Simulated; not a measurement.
Crystal: SnSe.

```
Sn Se
1.0
    11.42000    0.00000    0.00000
     0.00000    4.19000    0.00000
     0.00000    0.00000    4.46000
Sn Se
4 4
Direct
  0.87700 0.75000 0.90900
  0.62300 0.25000 0.40900
  0.37700 0.75000 0.59100
  0.12300 0.25000 0.09100
  0.64300 0.75000 0.98400
  0.85700 0.25000 0.48400
  0.14300 0.75000 0.51600
  0.35700 0.25000 0.01600
```

```yaml
Program: an electronic-structure code
Task: relaxation of cell and atoms
Functional: BLYP
Potentials_or_basis: built-in PAW
Cutoff: "420 eV (not typed: the program's choice for these potentials)"
k_mesh: 3 × 6 × 6
Occupations: fermi-dirac, width 0.05 eV
Spin: no spin polarisation
```

At the start: volume 26.68 Å³/atom.

Problem. Where does the relaxation end?

Solution. It ends after 14 steps and the volume is 36.41 Å³/atom (+36.5 %); space group Pnma (No. 62, to 0.05 Å).

Step by step:
```
step  energy change (eV)  largest force (eV/Å)  volume (Å³)
   1              0.0000                0.3578       213.41
   2             -0.5820                0.2633       239.68
   3             -0.7399                0.0857       253.20
   4             -0.7993                0.0965       271.84
   5             -0.8082                0.0725       275.83
   6             -0.8207                0.0246       276.22
   7             -0.8219                0.0035       276.41
   8             -0.8392                0.0067       276.41
   9             -0.8421                0.0092       280.64
  10             -0.8433                0.0062       285.35
  11             -0.8435                0.0053       287.20
  12             -0.8435                0.0018       289.70
  13             -0.8435                0.0011       291.29
  14             -0.8452                0.0014       291.29
```

Final structure:
```yaml
crystal:
  lattice:
    - [13.65329, 0.00000, 0.00000]
    - [0.00000, 4.27335, 0.00000]
    - [0.00000, 0.00000, 4.99251]
  atoms:
    - { symbol: Sn, position: [0.85730, 0.75000, 0.80625] }
    - { symbol: Sn, position: [0.64270, 0.25000, 0.30625] }
    - { symbol: Sn, position: [0.35730, 0.75000, 0.69375] }
    - { symbol: Sn, position: [0.14270, 0.25000, 0.19375] }
    - { symbol: Se, position: [0.65709, 0.75000, 0.93104] }
    - { symbol: Se, position: [0.84291, 0.25000, 0.43104] }
    - { symbol: Se, position: [0.15709, 0.75000, 0.56896] }
    - { symbol: Se, position: [0.34291, 0.25000, 0.06896] }
```

Caveat: the volume moved by over 15 %; the plane-wave basis is chosen anew once the cell has moved, so the energies of steps on either side of that aren't comparable; this functional lacks dispersion, which binds the layers, so the pressure and a relaxed spacing across them are unreliable, and here the layers came unbound; the volume moved by +36 % from the deposited cell, more than functionals usually miss; the PAW data sets come from PBE, with cores solved anew for the run's functional, which leaves a small shift of forces and pressure.

Run time: the BLYP cell relaxation behind this (8 atoms in its input) took 3.1 min on 4 threads of Intel Xeon at 2.7 GHz, with a peak memory of 1.1 GiB. The command was `dft run input.yaml --threads 4 --pin off --max-ram 11264MiB --backend cpu --events-out ev --progress --plain --runs-dir out`. The host was shared, and the program was a development build.
